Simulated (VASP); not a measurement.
# CsBr (Pm-3m) in VASP: notebook, part 8 of 8

VASP 6.6.1. The steps go on from the part before.

**111. RPA correlation energy, PBE (volume scaled by 1.04)**

The input, POSCAR:

```
CsBr
1.0
    4.3825448296      0.0000000000      0.0000000000
    0.0000000000      4.3825448296      0.0000000000
    0.0000000000      0.0000000000      4.3825448296
Cs Br
1 1
Direct
    0.0000000000      0.0000000000      0.0000000000
    0.5000000000      0.5000000000      0.5000000000
```

The input, INCAR.step1:

```
  PREC = Accurate
  ENCUT = 400
  EDIFF = 1E-8
  ISMEAR = 0
  SIGMA = 0.05
  LREAL = False
  LASPH = True
  NELM = 100
  ALGO = Fast
  LWAVE = True
  LCHARG = False
  GGA = PE
```

The input, INCAR.step2:

```
  PREC = Accurate
  ENCUT = 400
  EDIFF = 1E-8
  ISMEAR = 0
  SIGMA = 0.05
  LREAL = False
  LASPH = True
  NELM = 1
  ALGO = EIGENVAL
  LWAVE = False
  LCHARG = False
  GGA = PE
  LHFCALC = True
  AEXX = 1.0
  ALDAC = 0.0
  AGGAC = 0.0
  ISTART = 1
  PRECFOCK = Fast
```

The input, INCAR.step3:

```
  PREC = Accurate
  ENCUT = 400
  EDIFF = 1E-8
  ISMEAR = 0
  SIGMA = 0.05
  LREAL = False
  LASPH = True
  NELM = 1
  ALGO = Exact
  LWAVE = True
  LCHARG = False
  GGA = PE
  NBANDS = 1551
  LOPTICS = True
  ISTART = 1
```

The input, INCAR.step4:

```
  PREC = Accurate
  ENCUT = 400
  EDIFF = 1E-8
  ISMEAR = 0
  SIGMA = 0.05
  LREAL = False
  LASPH = True
  NELM = 100
  ALGO = ACFDT
  LWAVE = False
  LCHARG = False
  GGA = PE
  NBANDS = 1551
  ENCUTGW = 200
  NOMEGA = 12
  ISTART = 1
  PRECFOCK = Fast
```

The input, KPOINTS:

```
regular mesh
0
Gamma
  3 3 3
```

Potentials or basis: VASP PAW PBE potentials, release 64 (Cs_sv_GW, Br_GW).

Launch:

```
cat potpaw_PBE.64/Cs_sv_GW/POTCAR potpaw_PBE.64/Br_GW/POTCAR > POTCAR
cp INCAR.step1 INCAR
mpirun -np 1 vasp_std > vasp.out
cp INCAR.step2 INCAR
mpirun -np 1 vasp_std > vasp.out
cp INCAR.step3 INCAR
mpirun -np 1 vasp_std > vasp.out
cp INCAR.step4 INCAR
mpirun -np 1 vasp_std > vasp.out
```

OUTCAR:

```text
PREC = Accurate
   ENCUT = 400
   EDIFF = 1E-8
   ISMEAR = 0
   LREAL = False
   LASPH = True
   NELM = 100
   GGA = PE
   ENCUTGW = 200
   ISTART = 1
   PRECFOCK = Fast

 ion  position               nearest neighbor table
   1  0.000  0.000  0.000-
   2  0.500  0.500  0.500-

  LATTYP: Found a simple cubic cell.
 ALAT       =     4.3825448296

  Lattice vectors:

 A1 = (   4.3825448296,   0.0000000000,   0.0000000000)
 A2 = (   0.0000000000,   4.3825448296,   0.0000000000)
 A3 = (   0.0000000000,   0.0000000000,   4.3825448296)

Analysis of symmetry for initial positions (statically):
=====================================================================
 Subroutine PRICEL returns:
 Original cell was already a primitive cell.

 Routine SETGRP: Setting up the symmetry group for a
 simple cubic supercell.

 Subroutine GETGRP returns: Found 48 space group operations
 (whereof 48 operations were pure point group operations)
 out of a pool of 48 trial point group operations.

The static configuration has the point symmetry O_h .

Analysis of symmetry for dynamics (positions and initial velocities):
=====================================================================
 Subroutine PRICEL returns:
 Original cell was already a primitive cell.

 Routine SETGRP: Setting up the symmetry group for a
 simple cubic supercell.

 Subroutine GETGRP returns: Found 48 space group operations
 (whereof 48 operations were pure point group operations)
 out of a pool of 48 trial point group operations.

The dynamic configuration has the point symmetry O_h .

 Subroutine INISYM returns: Found 48 space group operations
 (whereof 48 operations are pure point group operations),
 and found     1 'primitive' translations

----------------------------------------------------------------------------------------

                                     Primitive cell

[... 54 lines left out ...]
   dimension x,y,z NGX =    30 NGY =   30 NGZ =   30
   dimension x,y,z NGXF=    60 NGYF=   60 NGZF=   60
   ions per type =               1   1
   NGX,Y,Z   is equivalent  to a cutoff of  11.38, 11.38, 11.38 a.u.
   NGXF,Y,Z  is equivalent  to a cutoff of  22.76, 22.76, 22.76 a.u.
 SYSTEM =  unknown system
   PREC   = accura    normal or accurate (medium, high low for compatibility)
   ISTART =      1    job   : 0-new  1-cont  2-samecut
   ICHARG =      0    charge: 1-file 2-atom 10-const
   ISPIN  =      1    spin polarized calculation?
   LNONCOLLINEAR =      F non collinear calculations
   LSORBIT =      F    spin-orbit coupling
   LASPH  =      T    aspherical Exc in radial PAW
   ENCUT  =  400.0 eV  29.40 Ry    5.42 a.u.   7.15  7.15  7.15*2*pi/ulx,y,z
   NELM   =    100;   NELMIN=  2; NELMDL=  0     # of ELM steps
   EDIFF  = 0.1E-07   stopping-criterion for ELM
   LREAL  =      F    real-space projection
   EDIFFG = 0.1E-06   stopping-criterion for IOM
   NSW    =      0    number of steps for IOM
   IBRION =     -1    ionic relax: 0-MD 1-quasi-New 2-CG
   NFREE  =      0    steps in history (QN), initial steepest desc. (CG)
   ISIF   =      0    stress and relaxation
   ISYM   =      3    0-nonsym 1-usesym 2-fastsym
   POTIM  = 0.5000    time-step for ionic-motion
   TEBEG  =    0.0;   TEEND  =   0.0 temperature during run
   PSTRESS=    0.0 pullay stress
   NELECT =      16.0000    total number of electrons
   NUPDOWN=      -1.0000    fix difference up-down
   EMIN   =  10.00;   EMAX   =-10.00  energy-range for DOS
   EFERMI =   0.00;   METHOD = LEGACY
   ISMEAR =     0;   SIGMA  =   0.05  broadening in eV -4-tet -1-fermi 0-gaus
   EFERMI_NEDOS =   21; number of points for ismear=-14 and -15
   IALGO  =     38    algorithm
   IMIX   =      4    mixing-type and parameters
     AMIX     =   0.40;   BMIX     =  1.00
     AMIX_MAG =   1.60;   BMIX_MAG =  1.00
  volume/ion in A,a.u.               =      42.09       284.02
  Fermi-wavevector in a.u.,A,eV,Ry     =   0.941286  1.778773 12.055036  0.886020
  Thomas-Fermi vector in A             =   2.068782
   LORBIT       =      0    0 simple, 1 ext, 2 COOP (PROOUT), +10 PAW based schemes
   GGA     = PE    functional components
   LHFCALC =     T    Hartree Fock is set to
   PRECFOCK=fast      Normal, Fast or Accurate (Low or Medium for compatibility)
   ENCUT4O =  -1.0   cutoff for four orbital integrals eV
   NKREDX  =     1    reduce k-point grid by
   NKREDY  =     1    reduce k-point grid by
   NKREDZ  =     1    reduce k-point grid by
   AEXX    =    1.0000 exact exchange contribution
   HFSCREEN=    0.0000 screening length (either q_TF or 0.3 A-1)
   HFSCREENC=   0.0000 screening length for correlation (either q_TF or 0.3 A-1)
   ENCUTFOCK=  -1.0 apply spherical cutoff to Coloumb kernel
   IVDW    =     0    specifies the selected vdW correction
   LEPSILON=     F    determine dielectric tensor
   LRPA    =     F    only Hartree local field effects (RPA)
   LRPAFORCE           =     F    calculate RPA forces
   ENCUTGW             = 200.0    cutoff for response function in eV
   ENCUTGWSOFT         = 160.0    soft cutoff for Coulomb kernel in GW response function in eV
   ENCUTLF             =  -1.0    cutoff for local field effects
   NELMGW              =     1    number of iterations in solving QP/BSE equation
   NELMHF              =     1    number of iterations in the inner HF iteration
   NKREDLFX            =     1    NKREDLFY  =   1   NKREDLFZ  =   1
 non-spin polarized calculation
 Gauss-broadening in eV      SIGMA  =   0.05
  energy-cutoff  :      400.00
  volume of cell :       84.17
 maximum number of plane-waves:      1551
 NGX is ok and might be reduce to    30
  NGX = 16; NGY = 16; NGZ = 16
   NGX = 15   NGY = 15   NGZ = 15
 maximum number of plane-waves:       546

      cutoff energy     smooth cutoff   RPA   correlation   Hartree contr. to MP2
---------------------------------------------------------------------------------
            200.000           160.000      -19.7609652144      -26.9959917083
            190.476           152.381      -19.6002061975      -26.8222729357
            181.406           145.125      -19.4299768681      -26.6372117370
            172.768           138.214      -19.2498095860      -26.4401689368
            164.541           131.632      -19.0599106962      -26.2312361366
            156.705           125.364      -18.8623225733      -26.0125210180
            149.243           119.394      -18.6502533418      -25.7764727459
            142.136           113.709      -18.4306292749      -25.5307206125
  linear regression
  converged value                          -21.7369193818      -29.1771039698
```

OUTCAR.step1:

```text
PREC = Accurate
   ENCUT = 400
   EDIFF = 1E-8
   ISMEAR = 0
   LREAL = False
[... 261 lines left out ...]
      0.00000      0.00000      0.00000         0.000000      0.000000      0.000000
      2.19127      2.19127      2.19127         0.000000      0.000000      0.000000
 -----------------------------------------------------------------------------------
    total drift:                                0.000000      0.000000     -0.000000

  FREE ENERGIE OF THE ION-ELECTRON SYSTEM (eV)
  ---------------------------------------------------
  free  energy   TOTEN  =        -7.6966303458 eV

  energy  without entropy=       -7.6966303458  energy(sigma->0) =       -7.69663035
```

OUTCAR.step2:

```text
PREC = Accurate
   ENCUT = 400
   EDIFF = 1E-8
   ISMEAR = 0
   LREAL = False
[... 264 lines left out ...]
      0.00000      0.00000      0.00000         0.000000      0.000000      0.000000
      2.19127      2.19127      2.19127         0.000000      0.000000      0.000000
 -----------------------------------------------------------------------------------
    total drift:                               -0.000000      0.000000     -0.000000

  FREE ENERGIE OF THE ION-ELECTRON SYSTEM (eV)
  ---------------------------------------------------
  free  energy   TOTEN  =       -12.9811490896 eV

  energy  without entropy=      -12.9811490896  energy(sigma->0) =      -12.98114909
```

Wall time 16 min (1 thread of Intel Xeon 6975P-C (Granite Rapids), shared host); peak memory 1.3 GiB.

Results:

```
Band gap on the k mesh, mean-field level : 4.28 eV, direct
RPA correlation energy                   : -10.868 eV/atom
RPA total energy per cell                : -34.718 eV
RPA correlation energy per cell          : -21.737 eV
```

Caveat: the k mesh is coarse (spacing up to 0.48 Å⁻¹), so the values aren't converged; spin-orbit coupling is left out, which moves the levels of the heavy elements.
